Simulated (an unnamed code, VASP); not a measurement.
One calculation of HfO2, two programs

```
Hf O
1.0
     0.00000    2.54881    2.54881
     2.54881    0.00000    2.54881
     2.54881    2.54881    0.00000
Hf O
1 2
Direct
  0.00000 0.00000 0.00000
  0.25000 0.25000 0.25000
  0.75000 0.75000 0.75000
```

Measurements of this composition are mostly on another form, of space group No. 14.

Alike in both runs: functional PBE; k mesh 8 × 8 × 8; occupations gaussian, width 0.02 eV; no spin polarisation.

The unnamed code relaxed the structure, and its values are those at the end. VASP's run is a single point on that final structure, the one shown.

|  | VASP | unnamed code |
| --- | --- | --- |
| version | VASP 6.6.1 | unnamed code |
| potentials or method | VASP PAW PBE potentials, release 64 (Hf_pv, O) | scalar-relativistic, plane waves, PAW |
| plane-wave cutoff (eV) | 520 | 420 |
| valence electrons in the cell | 22 | 38 |

```tsv
	VASP	unnamed code	unnamed code less VASP
gap on the k mesh at the Fermi level (eV)	3.76	3.75	-0.011
least direct gap on the mesh (eV)	3.76	3.75	-0.011
pressure (GPa)	-3.6	0.0	+3.63
```

One of these differences is far larger than is usual between the two programs; its cause wasn't traced. The two sets of potentials don't hold the same shells in valence.

Caveats: spin-orbit coupling is left out, which moves the levels of the heavy elements. A k mesh can miss the band edges. PBE gaps usually lie below the measured ones, often by a third to a half.

Time and hardware:

|  | unnamed code | VASP |
| --- | --- | --- |
| wall time | 8.8 s | not given |
| run on | 1 thread | 1 core |
| processor | Intel Xeon Platinum 8375C (Ice Lake) | Intel Xeon 6975P-C (Granite Rapids) |
| launch command | `dft run input.yaml --threads 1 --pin off --max-ram 2560MiB --backend cpu --events-out ev --progress --plain --runs-dir out` | `mpirun -np 1 vasp_std > vasp.out` |

Each run was timed once on a shared host, so it is rough. The unnamed code's time covers its whole relaxation, of 6 steps. The unnamed code was a development build. These times show the scale of the cost.
